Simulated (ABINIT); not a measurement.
# MnAu (P4/mmm) in ABINIT: a series of runs

One crystal, MnAu, is run at these levels: PBE; tasks: single point.

All numbers are computed with ABINIT 10.8.3 (patched build); they aren't measurements. Logs are shortened: lines on timing, memory, paths and dates and some standing lists are left out, and cuts for length are marked. The log counts tension as positive stress, the text compression.

## (1) Starting point

Symmetry: P4/mmm, No. 123, tetragonal system. Conventional cell: a = 3.189 Å, b = 3.189 Å, c = 3.310 Å, α = 90.00°, β = 90.00°, γ = 90.00°. Au (site symmetry 4/mmm) has 8 Mn at 2.80 Å and 4 Au at 3.19 Å as nearest neighbours. Around Mn (site symmetry 4/mmm) lie 8 Au at 2.80 Å and 4 Mn at 3.19 Å.

The cell comes from a database or a generator and needn't be the stable form of this composition.

## (2) Single point, PBE, collinear spin, ferromagnetic start

The input, run.abi:

```
# Pseudopotentials
pp_dirpath "./"
pseudos "Au.GGA_PBE-JTH.xml, Mn.GGA_PBE-JTH.xml"

# Structure
acell 3.188725 3.188725 3.309863 Angstrom
rprim
     1.0000000000     0.0000000000     0.0000000000
     0.0000000000     1.0000000000     0.0000000000
     0.0000000000     0.0000000000     1.0000000000
ntypat 2
znucl 79 25
natom 2
typat 1 2
xred
     0.0000000000     0.0000000000     0.0000000000
     0.5000000000     0.5000000000     0.5000000000

# Plane-wave basis
ecut 707.496042 eV
pawecutdg 48.0
pawxcdev 0

# k points
kptopt 1
ngkpt 8 8 8
nshiftk 1
shiftk 0.0 0.0 0.0

# Exchange and correlation
ixc 11

# Bands and occupations
nband 18
occopt 3
tsmear 0.00734986

# Spin
nsppol 2
spinat
     0.0000000000     0.0000000000     0.0000000000
     0.0000000000     0.0000000000     4.0000000000

# SCF cycle
nstep 100
tolvrs 1.0e-9

# Output
iomode 3
prtwf 0
prtden 0
prteig 0
prtebands 0
enunit 2
```

Potentials or basis: JTH PAW PBE v2.0.

Launch:

```bash
abinit run.abi > log 2>&1
```

run.abo:

```text
.Version 10.8.3 of ABINIT
 Symmetries : space group P4/m m m (#123); Bravais tP (primitive tetrag.)
================================================================================
 Values of the parameters that define the memory need of the present run
     intxc =       0    ionmov =       0      iscf =      17    lmnmax =      18
     lnmax =       6     mgfft =      30  mpssoang =       3    mqgrid =    3001
     natom =       2  nloc_mem =       2    nspden =       2   nspinor =       1
    nsppol =       2      nsym =      16    n1xccc =       1    ntypat =       2
    occopt =       3   xclevel =       2
       mpw =        1458          nfft =       27000          nkpt =          75
 PAW method is used; the additional fine FFT grid is defined by:
   mgfftf=        40    nfftf =     64000
================================================================================
================================================================================

--------------------------------------------------------------------------------
------------- Echo of variables that govern the present computation ------------
--------------------------------------------------------------------------------
 -outvars: echo values of preprocessed input variables --------
            acell      6.0258169408E+00  6.0258169408E+00  6.2547345843E+00 Bohr
              amu      1.96966540E+02  5.49380500E+01
             ecut      2.60000000E+01 Hartree
           enunit           2
                       outvar_i_n : Printing only first  50 k-points.
              ixc          11
                       outvar_i_n : Printing only first  50 k-points.
         kptrlatt        8    0    0      0    8    0      0    0    8
          kptrlen      4.82065355E+01
            natom           2
            nband          18
            ngfft          30      30      30
          ngfftdg          40      40      40
             nkpt          75
           nspden           2
           nsppol           2
            nstep         100
             nsym          16
           ntypat           2
                       prtocc : prtvol=0, do not print more k-points.
                       1.000000  1.000000  1.000000  1.000000  1.000000  1.000000
                       1.000000  1.000000  1.000000  1.000000  1.000000  1.000000
                       1.000000  0.000000  0.000000  0.000000  0.000000  0.000000
                       1.000000  1.000000  1.000000  1.000000  1.000000  1.000000
                       1.000000  1.000000  1.000000  1.000000  1.000000  1.000000
                       1.000000  0.000000  0.000000  0.000000  0.000000  0.000000
[... 142 lines left out ...]
                       1.000000  1.000000  1.000000  1.000000  1.000000  1.000000
                       1.000000  0.000000  0.000000  0.000000  0.000000  0.000000
                       prtocc : prtvol=0, do not print more k-points.
           occopt           3
        pawecutdg      4.80000000E+01 Hartree
         pawxcdev           0
           prtden           0
        prtebands           0
           prteig           0
            prtwf           0
          spgroup         123
           spinat      0.0000000000E+00  0.0000000000E+00  0.0000000000E+00
                       0.0000000000E+00  0.0000000000E+00  4.0000000000E+00
           tolvrs      1.00000000E-09
           tsmear      7.34986000E-03 Hartree
            typat      1  2
           useylm           1
                       outvars : Printing only first  50 k-points.
           xangst      0.0000000000E+00  0.0000000000E+00  0.0000000000E+00
                       1.5943625000E+00  1.5943625000E+00  1.6549315000E+00
            xcart      0.0000000000E+00  0.0000000000E+00  0.0000000000E+00
                       3.0129084704E+00  3.0129084704E+00  3.1273672921E+00
             xred      0.0000000000E+00  0.0000000000E+00  0.0000000000E+00
                       5.0000000000E-01  5.0000000000E-01  5.0000000000E-01
            znucl       79.00000   25.00000

================================================================================

 chkinp: Checking input parameters for consistency.

================================================================================
== DATASET  1 ==================================================================

--- !DatasetInfo
iteration_state: {dtset: 1, }
dimensions: {natom: 2, nkpt: 75, mband: 18, nsppol: 2, nspinor: 1, nspden: 2, mpw: 1458, }
cutoff_energies: {ecut:  26.0, pawecutdg:  48.0, }
electrons: {nelect:   2.60000000E+01, charge:   0.00000000E+00, occopt:   3.00000000E+00, tsmear:   7.34986000E-03, }
meta: {optdriver: 0, ionmov: 0, optcell: 0, iscf: 17, paral_kgb: 0, }
...

 Exchange-correlation functional for the present dataset will be:
  GGA: Perdew-Burke-Ernzerhof functional - ixc=11
  J.P.Perdew, K.Burke, M.Ernzerhof, PRL 77, 3865 (1996)

 Real(R)+Recip(G) space primitive vectors, cartesian coordinates (Bohr,Bohr^-1):
 R(1)=  6.0258169  0.0000000  0.0000000  G(1)=  0.1659526  0.0000000  0.0000000
 R(2)=  0.0000000  6.0258169  0.0000000  G(2)=  0.0000000  0.1659526  0.0000000
 R(3)=  0.0000000  0.0000000  6.2547346  G(3)=  0.0000000  0.0000000  0.1598789
 Unit cell volume ucvol=  2.2711235E+02 bohr^3
 Angles (23,13,12)=  9.00000000E+01  9.00000000E+01  9.00000000E+01 degrees

 Coarse grid specifications (used for wave-functions):

 getcut: wavevector=  0.0000  0.0000  0.0000  ngfft=  30  30  30
         ecut(hartree)=     26.000   => boxcut(ratio)=   2.08959

 Fine grid specifications (used for densities):

 getcut: wavevector=  0.0000  0.0000  0.0000  ngfft=  40  40  40
         ecut(hartree)=     48.000   => boxcut(ratio)=   2.05053
[... 73 lines left out ...]
convergence: {deltae:  1.279E-12, res2:  1.190E-10, residm:  4.959E-04, diffor: null, }
etotal    :  -1.38979365E+02
entropy   :   0.00000000E+00
fermie    :   2.71001262E-01
cartesian_stress_tensor: # hartree/bohr^3
- [  4.62214486E-05,   0.00000000E+00,   0.00000000E+00, ]
- [  0.00000000E+00,   4.62214486E-05,   0.00000000E+00, ]
- [  0.00000000E+00,   0.00000000E+00,   5.61815662E-05, ]
pressure_GPa:  -1.4576E+00
xred      :
- [  0.0000E+00,   0.0000E+00,   0.0000E+00, Au]
- [  5.0000E-01,   5.0000E-01,   5.0000E-01, Mn]
cartesian_forces: # hartree/bohr
- [ -0.00000000E+00,  -0.00000000E+00,  -0.00000000E+00, ]
- [ -0.00000000E+00,  -0.00000000E+00,  -0.00000000E+00, ]
force_length_stats: {min:   0.00000000E+00, max:   0.00000000E+00, mean:   0.00000000E+00, }
...

 Integrated electronic and magnetization densities in atomic spheres:
 ------------------------------------------------------------------------------------------------------------
 Radius=ratsph(iatom), smearing ratsm=  0.0000. Diff(up-dn)=approximate z local magnetic moment.
    Atom    Radius    up_density   dn_density  Total(up+dn)  Diff(up-dn)
    1 Au   2.50870     4.802399     4.723348      9.525747     0.079051
    2 Mn   2.11192     8.396041     4.625855     13.021896     3.770186
 ------------------------------------------------------------------------------------------------------------
  Sum:                13.198440     9.349202     22.547642     3.849237
 Total magnetization (from the atomic spheres):                3.849237
 Total magnetization (exact up - dn):                          4.087788

================================================================================

 ----iterations are completed or convergence reached----

 Mean square residual over all n,k,spin=   33.118E-08; max=  49.588E-05
 reduced coordinates (array xred) for    2 atoms
       0.000000000000      0.000000000000      0.000000000000
       0.500000000000      0.500000000000      0.500000000000
 rms dE/dt=  0.0000E+00; max dE/dt=  0.0000E+00; dE/dt below (all hartree)
    1       0.000000000000      0.000000000000      0.000000000000
    2       0.000000000000      0.000000000000      0.000000000000

 cartesian coordinates (angstrom) at end:
    1      0.00000000000000     0.00000000000000     0.00000000000000
    2      1.59436250000000     1.59436250000000     1.65493150000000

 cartesian forces (hartree/bohr) at end:
    1     -0.00000000000000    -0.00000000000000    -0.00000000000000
    2     -0.00000000000000    -0.00000000000000    -0.00000000000000
 frms,max,avg= 0.0000000E+00 0.0000000E+00   0.000E+00  0.000E+00  0.000E+00 h/b

 cartesian forces (eV/Angstrom) at end:
    1     -0.00000000000000    -0.00000000000000    -0.00000000000000
    2     -0.00000000000000    -0.00000000000000    -0.00000000000000
 frms,max,avg= 0.0000000E+00 0.0000000E+00   0.000E+00  0.000E+00  0.000E+00 e/A
 length scales=  6.025816940835  6.025816940835  6.254734584276 bohr
              =  3.188725000000  3.188725000000  3.309863000000 angstroms
 Fermi (or HOMO) energy (hartree) =   0.27100   Average Vxc (hartree)=  -0.41882
 Magnetization (Bohr magneton)=  4.08778612E+00
 Total spin up =  1.50438931E+01   Total spin down =  1.09561069E+01
 Eigenvalues (hartree) for nkpt=  75  k points, SPIN UP:
 kpt#   1, nband= 18, wtk=  0.00195, kpt=  0.0000  0.0000  0.0000 (reduced coord)
  -2.71958   -1.57078   -1.57018   -1.57018   -0.06380    0.04474    0.04481    0.11129
   0.11129    0.11779    0.18116    0.18703    0.21472    0.21630    0.21630    0.47081
   0.51112    0.51112
      occupation numbers for kpt#   1
   1.00000    1.00000    1.00000    1.00000    1.00000    1.00000    1.00000    1.00000
   1.00000    1.00000    1.00000    0.99999    0.99953    0.99941    0.99941    0.00000
   0.00000    0.00000
 prteigrs : prtvol=0 or 1, do not print more k-points.

 Eigenvalues (hartree) for nkpt=  75  k points, SPIN DOWN:
 kpt#   1, nband= 18, wtk=  0.00195, kpt=  0.0000  0.0000  0.0000 (reduced coord)
  -2.56468   -1.41869   -1.41839   -1.41839   -0.05189    0.05552    0.05676    0.12483
   0.12483    0.13015    0.30035    0.30638    0.33960    0.33960    0.34003    0.48837
   0.52885    0.52885
      occupation numbers for kpt#   1
   1.00000    1.00000    1.00000    1.00000    1.00000    1.00000    1.00000    1.00000
   1.00000    1.00000    0.01810    0.00805    0.00009    0.00009    0.00008    0.00000
   0.00000    0.00000
 prteigrs : prtvol=0 or 1, do not print more k-points.

 Fermi (or HOMO) energy (eV) =   7.37432   Average Vxc (eV)= -11.39660
 Eigenvalues (   eV  ) for nkpt=  75  k points, SPIN UP:
 kpt#   1, nband= 18, wtk=  0.00195, kpt=  0.0000  0.0000  0.0000 (reduced coord)
 -74.00350  -42.74320  -42.72689  -42.72689   -1.73620    1.21734    1.21929    3.02846
   3.02846    3.20533    4.92972    5.08938    5.84272    5.88571    5.88571   12.81151
  13.90830   13.90830
 prteigrs : prtvol=0 or 1, do not print more k-points.

 Eigenvalues (   eV  ) for nkpt=  75  k points, SPIN DOWN:
 kpt#   1, nband= 18, wtk=  0.00195, kpt=  0.0000  0.0000  0.0000 (reduced coord)
 -69.78854  -38.60441  -38.59641  -38.59641   -1.41199    1.51079    1.54458    3.39679
   3.39679    3.54149    8.17306    8.33710    9.24103    9.24103    9.25274   13.28934
  14.39076   14.39076
 prteigrs : prtvol=0 or 1, do not print more k-points.

--- !EnergyTerms
iteration_state     : {dtset: 1, }
comment             : Components of total free energy in Hartree
kinetic             :  2.14774147059548E+01
hartree             :  2.92573892732737E+01
xc                  : -6.69548866874474E+00
Ewald energy        : -1.02135849021515E+02
psp_core            :  7.44609425456679E+00
local_psp           : -8.26703497338030E+01
PAW spherical_terms : -5.65220320597187E+00
internal            : -1.38972992396239E+02
'-kT*entropy'       : -6.38286837976529E-03
total_energy        : -1.38979375264619E+02
total_energy_eV     : -3.78182146055068E+03
...

--- !EnergyTermsDC
iteration_state     : {dtset: 1, }
comment             : '"Double-counting" decomposition of free energy'
band_energy         : -1.19481724254341E+01
Ewald energy        : -1.02135849021515E+02
psp_core            :  7.44609425456679E+00
xc_dc               : -2.75849815972652E+01
PAW spherical_terms : -4.75007352254298E+00
internal            : -1.38972982312190E+02
'-kT*entropy'       : -6.38286837976529E-03
total_energy_dc     : -1.38979365180570E+02
total_energy_dc_eV  : -3.78182118614973E+03
...

--- !EnergyTermsWithPAWCore
iteration_state     : {dtset: 1, }
comment             : 'Components of total free energy, including PAW core contributions'
Total energy        : -2.01706323209784E+04
Total energy DC     : -2.01706323108943E+04
Total energy (eV)   : -5.48870866911811E+05
Total energy DC (eV): -5.48870866637410E+05
...

 Cartesian components of stress tensor (hartree/bohr^3)
  sigma(1 1)=  4.62214486E-05  sigma(3 2)=  0.00000000E+00
  sigma(2 2)=  4.62214486E-05  sigma(3 1)=  0.00000000E+00
  sigma(3 3)=  5.61815662E-05  sigma(2 1)=  0.00000000E+00

-Cartesian components of stress tensor (GPa)         [Pressure= -1.4576E+00 GPa]
- sigma(1 1)=  1.35988197E+00  sigma(3 2)=  0.00000000E+00
- sigma(2 2)=  1.35988197E+00  sigma(3 1)=  0.00000000E+00
- sigma(3 3)=  1.65291874E+00  sigma(2 1)=  0.00000000E+00

== END DATASET(S) ==============================================================
================================================================================

 -outvars: echo values of variables after computation  --------
            acell      6.0258169408E+00  6.0258169408E+00  6.2547345843E+00 Bohr
           etotal     -1.3897936518E+02
            fcart     -0.0000000000E+00 -0.0000000000E+00 -0.0000000000E+00
                      -0.0000000000E+00 -0.0000000000E+00 -0.0000000000E+00
           strten      4.6221448569E-05  4.6221448569E-05  5.6181566196E-05
                       0.0000000000E+00  0.0000000000E+00  0.0000000000E+00
           xangst      0.0000000000E+00  0.0000000000E+00  0.0000000000E+00
                       1.5943625000E+00  1.5943625000E+00  1.6549315000E+00
             xred      0.0000000000E+00  0.0000000000E+00  0.0000000000E+00
                       5.0000000000E-01  5.0000000000E-01  5.0000000000E-01
 Calculation completed.
```

It took 3.3 min on 1 thread of Arm Neoverse V2, shared host; peak memory 0.22 GiB.

What came out:

```
Free energy                                           : -3781.8212 eV
Pressure                                              : -1.5 GPa
Band gap on the k mesh                                : none (metal or under the smearing width)
Net moment                                            : 4.09 μB per cell
Site moments                                          : Au +0.08; Mn +3.77 μB
Valence electrons inside the program's atomic spheres : Au 9.53; Mn 13.02
```

Levels at points of the mesh, in eV from the Fermi level:
Spin up:
```
           k point  band 13  band 14  band 15  band 16  band 17  band 18
(0.00, 0.00, 0.00)    -1.53    -1.49    -1.49     5.44     6.53     6.53
(0.50, 0.00, 0.00)    -2.60    -2.15    -2.06    -1.17    11.41    11.99
(0.50, 0.50, 0.00)    -1.27    -1.27    -0.71    -0.71     2.56     5.10
(0.00, 0.00, 0.50)    -2.58    -2.51    -2.10    -1.46    12.08    12.08
(0.50, 0.00, 0.50)    -1.30    -1.30    -0.93    -0.93     2.26     4.74
(0.50, 0.50, 0.50)    -1.92    -1.82     3.10     5.38     5.38     5.42
```
Spin down:
```tsv
k point	band 7	band 8	band 9	band 10	band 11	band 12	band 13	band 14	band 15	band 16
(0.00, 0.00, 0.00)	-5.83	-3.98	-3.98	-3.83	0.80	0.96	1.87	1.87	1.88	5.91
(0.50, 0.00, 0.00)	-4.59	-4.42	-3.81	-3.71	-1.98	0.13	0.51	0.72	1.46	2.49
(0.50, 0.50, 0.00)	-4.84	-4.84	-2.91	-1.27	-0.36	-0.36	1.35	1.89	1.89	2.23
(0.00, 0.00, 0.50)	-4.38	-4.38	-4.02	-3.62	-2.43	0.05	0.73	0.73	1.54	2.24
(0.50, 0.00, 0.50)	-4.66	-4.60	-3.07	-1.56	-0.59	-0.58	1.11	1.87	1.91	2.16
(0.50, 0.50, 0.50)	-5.55	-3.04	-2.88	-1.19	-1.12	-1.12	2.17	2.26	3.03	6.71
```

The run has no spin-orbit coupling, so splittings on Au are missing.

(Part 1 of 2 ends here.)
